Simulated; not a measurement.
FeNi (P4/mmm); parallel moments.

```
Fe Ni
1.0
     2.53300    0.00000    0.00000
     0.00000    2.53300    0.00000
     0.00000    0.00000    7.16400
Fe Ni
2 2
Direct
  0.00000 0.00000 0.00000
  0.00000 0.00000 0.50000
  0.50000 0.50000 0.25000
  0.50000 0.50000 0.75000
```

The geometry is a structure as deposited in COD, repeated to hold the magnetic orders, held fixed and not relaxed.

Settings: LDA, 14×14×5 k mesh, Fermi–Dirac smearing of 0.08 eV. PAW means the program on its default frozen-core files. Site moments are integrated in spheres about the atoms. Start moments (μB): Fe1 3, Fe2 3, Ni3 1.5, Ni4 1.5.

The self-consistent cycle went as follows.

```json
{"iteration": "1", "Harris–Foulkes energy less the last (meV)": "205.960", "density residual (eV)": "3.0e+00", "M (μB)": "6.8704", "∫|m| (μB)": "7.0593"}
{"iteration": "2", "Harris–Foulkes energy less the last (meV)": "89.331", "density residual (eV)": "1.2e+00", "M (μB)": "6.7646", "∫|m| (μB)": "7.0182"}
{"iteration": "3", "Harris–Foulkes energy less the last (meV)": "69.730", "density residual (eV)": "8.0e-01", "M (μB)": "6.6854", "∫|m| (μB)": "6.9752"}
{"iteration": "4", "Harris–Foulkes energy less the last (meV)": "61.190", "density residual (eV)": "1.3e-01", "M (μB)": "6.6264", "∫|m| (μB)": "6.9466"}
{"iteration": "5", "Harris–Foulkes energy less the last (meV)": "40.444", "density residual (eV)": "6.9e-02", "M (μB)": "6.5699", "∫|m| (μB)": "6.9117"}
{"iteration": "6", "Harris–Foulkes energy less the last (meV)": "23.163", "density residual (eV)": "1.1e-02", "M (μB)": "6.5384", "∫|m| (μB)": "6.8954"}
{"iteration": "7", "Harris–Foulkes energy less the last (meV)": "13.667", "density residual (eV)": "3.7e-03", "M (μB)": "6.5144", "∫|m| (μB)": "6.8827"}
{"iteration": "8", "Harris–Foulkes energy less the last (meV)": "8.019", "density residual (eV)": "3.0e-04", "M (μB)": "6.4959", "∫|m| (μB)": "6.8722"}
{"iteration": "9", "Harris–Foulkes energy less the last (meV)": "4.621", "density residual (eV)": "4.0e-04", "M (μB)": "6.4819", "∫|m| (μB)": "6.8638"}
{"iteration": "10", "Harris–Foulkes energy less the last (meV)": "-8.966", "density residual (eV)": "1.4e-01", "M (μB)": "6.4347", "∫|m| (μB)": "6.8315"}
{"iteration": "11", "Harris–Foulkes energy less the last (meV)": "0.059", "density residual (eV)": "9.2e-04", "M (μB)": "6.4417", "∫|m| (μB)": "6.8372"}
{"iteration": "12", "Harris–Foulkes energy less the last (meV)": "0.003", "density residual (eV)": "2.4e-04", "M (μB)": "6.4337", "∫|m| (μB)": "6.8292"}
{"iteration": "13", "Harris–Foulkes energy less the last (meV)": "0.001", "density residual (eV)": "7.7e-05", "M (μB)": "6.4336", "∫|m| (μB)": "6.8275"}
{"iteration": "14", "Harris–Foulkes energy less the last (meV)": "-0.002", "density residual (eV)": "1.3e-05", "M (μB)": "6.4337", "∫|m| (μB)": "6.8272"}
{"iteration": "15", "Harris–Foulkes energy less the last (meV)": "0.000", "density residual (eV)": "1.0e-07", "M (μB)": "6.4337", "∫|m| (μB)": "6.8272"}
{"iteration": "16", "Harris–Foulkes energy less the last (meV)": "0.000", "density residual (eV)": "1.8e-07", "M (μB)": "6.4337", "∫|m| (μB)": "6.8271"}
{"iteration": "17", "Harris–Foulkes energy less the last (meV)": "0.000", "density residual (eV)": "7.1e-10", "M (μB)": "6.4337", "∫|m| (μB)": "6.8271"}
```

Site moments (μB): Fe1 2.59, Fe2 2.59, Ni3 0.67, Ni4 0.67. Cell moment 6.43 μB.

The PAW files were made with PBE; the program remakes their cores once for the run's functional and then keeps them frozen. The runs typed with the search for lower states off end where their start leads. These are results for the start and cell typed. The real compound can order otherwise, in a larger cell, or not at all, since semilocal functionals at zero temperature often overstate magnetism.

Time and hardware: the run behind this (4 atoms in its input) took 25 s on 2 threads of Arm Neoverse V2, with a peak memory of 0.57 GiB. The command was `dft run input.yaml --threads 2 --pin off --max-ram 6144MiB --backend cpu --events-out ev --progress --plain --runs-dir out`. The host was shared, so the time is rough. The program was a development build.
